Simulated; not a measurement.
## Does this entry for CaH8Cl2O4 lie near equilibrium?

The cell is a Materials Project structure (computed, not necessarily an observed phase).

Space group P-1 (No. 2); a = 6.4271, b = 6.5156, c = 8.5920 Å, α = 92.39°, β = 97.86°, γ = 110.41°.

```
site  Wyckoff  site symmetry       x       y       z
  Ca       2i              1  0.9884  0.1230  0.2560
  H3       2i              1  0.8114  0.6739  0.0770
  H5       2i              1  0.6516  0.7934  0.0100
  H7       2i              1  0.4415  0.0778  0.3229
  H9       2i              1  0.2982  0.8995  0.1807
 H11       2i              1  0.4068  0.5462  0.3412
 H13       2i              1  0.2980  0.5375  0.1651
 H15       2i              1  0.7570  0.4019  0.4040
 H17       2i              1  0.7686  0.2230  0.5215
Cl19       2i              1  0.7042  0.2906  0.0453
Cl21       2i              1  0.7713  0.7424  0.4209
 O23       2i              1  0.8131  0.8183  0.0458
 O25       2i              1  0.2867  0.9772  0.2784
 O27       2i              1  0.2695  0.4706  0.2651
 O29       2i              1  0.7395  0.2447  0.4089
```

One atom of each set is listed.

Level of theory: DFT, PBE, plane waves and PAW, scalar-relativistic, 420 eV cutoff, Γ-centred 4×4×3 k-points, Fermi–Dirac smearing 0.02 eV.

(1) Do the atoms and the cell lie near the calculated equilibrium?

## Answers

(1) Nearly. The largest force is 0.40 eV/Å, on atom 27 (O: 2 H at 0.98–0.99 Å, angle 105°; also 1 Ca at 2.34 Å), and the pressure is 0.1 GPa. Relaxing the atoms is still advisable, since electric field gradients respond to shifts of a few hundredths of an ångström.

Cost: the run behind this (30 atoms in its input) took 38 s of wall time on one thread of Intel Xeon Platinum 8559C (Emerald Rapids). The command was `dft run input.yaml --threads 1 --pin off --max-ram 2560MiB --backend cpu --events-out ev --progress --plain --runs-dir out`. The host was shared, and the program was a development build.
